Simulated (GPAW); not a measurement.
The system is TaRu.

```xyz
2
Lattice="1.6541 -2.3416 0.0000 1.6541 2.3416 0.0000 0.0000 0.0000 4.1624" Properties=species:S:1:pos:R:3 pbc="T T T"
Ta    1.6541    0.0000    2.0812
Ru    0.0000    0.0000    0.0000
```

The cell comes from a database or a generator and needn't be the stable form of this composition.

* Program: GPAW 26.7.0
* Task: relaxation of cell and atoms
* Functional: PBEsol
* Potentials or basis: PAW data sets generated in the run's folder for this functional
* Cutoff: 600 eV
* Basis: pw
* k mesh: 7 × 7 × 5
* Occupations: fermi-dirac, width 0.05 eV
* Spin: no spin polarisation

At the start: pressure -8.3 GPa; volume 16.12 Å³/atom.

Q: Where does the relaxation end?

A: Over 19 steps the energy falls by 192.1 meV/atom and the volume is 15.51 Å³/atom (-3.8 %); space group P4/mmm (No. 123, to 0.05 Å).

The path:
```
step  energy change (eV)  largest force (eV/Å)  pressure (GPa)  volume (Å³)
   1              0.0000                0.0000           -8.32        32.24
   2             -0.0228                0.0000           -4.14        31.67
   3             -0.0309                0.0000            0.37        31.10
   4             -0.0319                0.0000            0.44        31.09
   5             -0.0398                0.0000            0.60        31.01
   6             -0.0414                0.0000            0.25        31.05
   7             -0.0550                0.0000          -11.88        32.77
   8             -0.0398                0.0000          -22.33        34.54
   9             -0.0751                0.0000          -14.32        33.17
  10             -0.0871                0.0000          -15.42        33.36
  11             -0.0952                0.0000          -22.07        34.42
  12             -0.1441                0.0000          -18.20        33.76
  13             -0.2019                0.0000          -12.49        32.86
  14             -0.2898                0.0000           -4.96        31.76
  15             -0.3753                0.0000            3.54        30.59
  16             -0.3820                0.0000            0.51        30.95
  17             -0.3837                0.0000           -0.51        31.06
  18             -0.3842                0.0000           -0.19        31.03
  19             -0.3842                0.0000            0.00        31.01
```

Final structure:
```
Ta Ru
1.0
     2.14318   -2.14319    0.00000
     2.14318    2.14319    0.00000
     0.00000    0.00000    3.37573
Ta Ru
1 1
Direct
  0.50000 0.50000 0.50000
  0.00000 0.00000 0.00000
```

Caveat: the real-space grid changes only in steps as the cell moves.

The PBEsol cell relaxation behind this (2 atoms in its input) took 4.5 min of wall time on one thread of Intel Xeon 6975P-C (Granite Rapids). The host was shared with other jobs.
